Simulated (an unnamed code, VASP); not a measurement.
# HBr: VASP beside the unnamed code

File INCAR:

```
PREC     = Accurate       # precision mode
ENCUT    = 520            # plane-wave cutoff, eV
EDIFF    = 1E-7           # SCF threshold, eV
ISMEAR   = -1             # smearing method
SIGMA    = 0.05           # smearing width, eV
LREAL    = F              # projectors in reciprocal space
LASPH    = T              # aspherical terms in the spheres
NELM     = 60             # most SCF steps
ALGO     = Normal         # electronic algorithm
ISIF     = 2              # what is computed and relaxed
LWAVE    = F              # write WAVECAR
LCHARG   = F              # write CHGCAR
GGA      = PE             # functional
NBANDS   = 11             # bands
```

KPOINTS

```
Automatic mesh
0
Gamma
  8 8 8
```

File POSCAR:

```
HBr
1.0
    0.0000000000      2.8010732552      3.0111537494
    2.7588584987      0.0000000000      3.0111537494
    2.7588584987      2.8010732552      0.0000000000
Br H
1 1
Direct
    0.5000000000      0.5000000000      0.5000000000
    0.0000000000      0.0000000000      0.0000000000
```

The input input.yaml:

```yaml
crystal:
  lattice:
    - [0.0, 2.8010732552, 3.0111537494]
    - [2.7588584987, 0.0, 3.0111537494]
    - [2.7588584987, 2.8010732552, 0.0]
  atoms:
    - { symbol: Br, position: [0.5, 0.5, 0.5] }
    - { symbol: H, position: [0.0, 0.0, 0.0] }
hamiltonian:
  xc: pbe
  pseudopotentials: { kind: paw }
kpoints:
  mp_grid: { grid: [8, 8, 8] }
scf:
  occupations: { method: fermi_dirac, width: 0.05 }
output:
  forces: true
  stress: true
  eigenvalues: true
  write_density: true
  write_potential: true
  elf: true
  volumetric_format: npy
```

Change from the starting cell: volume scaled by 0.98.

Alike in both runs: task single point; functional PBE; k mesh 8 × 8 × 8; occupations fermi-dirac, width 0.05 eV; no spin polarisation.

|  | VASP | unnamed code |
| --- | --- | --- |
| version | VASP 6.6.1 | unnamed code |
| potentials or method | VASP PAW PBE potentials, release 64 (Br, H) | unnamed-code PAW |
| plane-wave cutoff (eV) | 520 | 420 |
| valence electrons in the cell | 8 | 8 |

```tsv
	VASP	unnamed code	unnamed code less VASP
gap on the k mesh at the Fermi level (eV)	none	none	-
pressure (GPa)	-7.1	-7.1	+0.02
largest component of the traceless stress (GPa)	3.30	3.30	+0.001
```

A gap of «none» marks a metal or a gap that the smearing closes.

Run times:

|  | VASP | unnamed code |
| --- | --- | --- |
| wall time | not given | 1.3 s |
| run on | 1 core | 2 threads |
| processor | Intel Xeon Platinum 8488C (Sapphire Rapids) | Arm Neoverse V2 |
| launch command | `mpirun -np 1 vasp_std > vasp.out` | `dft run input.yaml --threads 2 --pin off --max-ram 5120MiB --backend cpu --events-out ev --progress --plain --runs-dir out` |

Each run was timed once on a host shared with other jobs, which can slow it. A time includes anything else that the run computed. The unnamed code was a development build.
